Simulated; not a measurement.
# InSb, one cell by several methods

```xyz
2
Lattice="-0.0972 3.1905 3.1905 3.1905 -0.0972 3.1905 3.1905 3.1905 -0.0972" Properties=species:S:1:pos:R:3 pbc="T T T"
In    0.0000    0.0000    0.0000
Sb    4.7129    4.7129    4.7129
```

Atom numbers follow the list: In1, Sb2.

The cell is COD entry 9008853, as deposited and not checked against the literature; nothing was relaxed. The listed cell was then made from it by scaling, straining or moving an atom.

No spin–orbit coupling, which matters for the heavy atoms here.

Methods: DFT, LDA, PAW with the program's default frozen-core files, scalar-relativistic; DFT, LDA, all-electron PAW with datasets made for the crystal, scalar-relativistic; DFT, LDA, all-electron LAPW, scalar-relativistic.

For PAW: a Γ-centred 10×10×10 k mesh, Fermi–Dirac smearing of 0.03 eV, cutoff 420 eV, no spin polarisation; the PAW files were made with PBE, and the program remakes their frozen cores for this functional. The crystal-made all-electron datasets (AE datasets) take a cutoff of 240 eV at this cell. LAPW targets a basis error of 0.25 meV/atom. The runs share mesh, smearing and spin set-up. Plane-wave (PAW) pressures include the program's estimate of the Pulay term.

Stress and pressure are positive in compression.

The change that made this cell: equal xy, yz and zx engineering shear strains of -3 %.

Spin–orbit coupling is left out, which moves gradients at and beside heavy atoms by some per cent and at worst by a factor of two.

```
                             quantity     PAW  AE datasets    LAPW
                       pressure (GPa)   -0.39        -0.38   -0.38
                      stress yz (GPa)    1.54         1.54    1.54
                      stress xz (GPa)    1.54         1.54    1.54
                      stress xy (GPa)    1.54         1.54    1.54
               force on In1, x (eV/Å)   0.257        0.257   0.257
               force on Sb2, x (eV/Å)  -0.257       -0.257  -0.257
                        band gap (eV)   0.104        0.104   0.104
field gradient Vzz at In1 (10²¹ V/m²)   -4.10        -4.08       –
field gradient Vzz at Sb2 (10²¹ V/m²)   -3.31        -3.32       –
```

PAW's pressure differs from the LAPW value by about 0.01 GPa or less.

Time and hardware: 3 timed runs behind this (inputs of 2 atoms) took 17 to 85 s of wall time each, on one thread of Arm Neoverse V2. Launch command: `dft run input.yaml --threads 1 --pin off --max-ram 3072MiB --backend cpu --events-out ev --progress --plain --runs-dir out`. The hosts were shared, and the program was a development build.
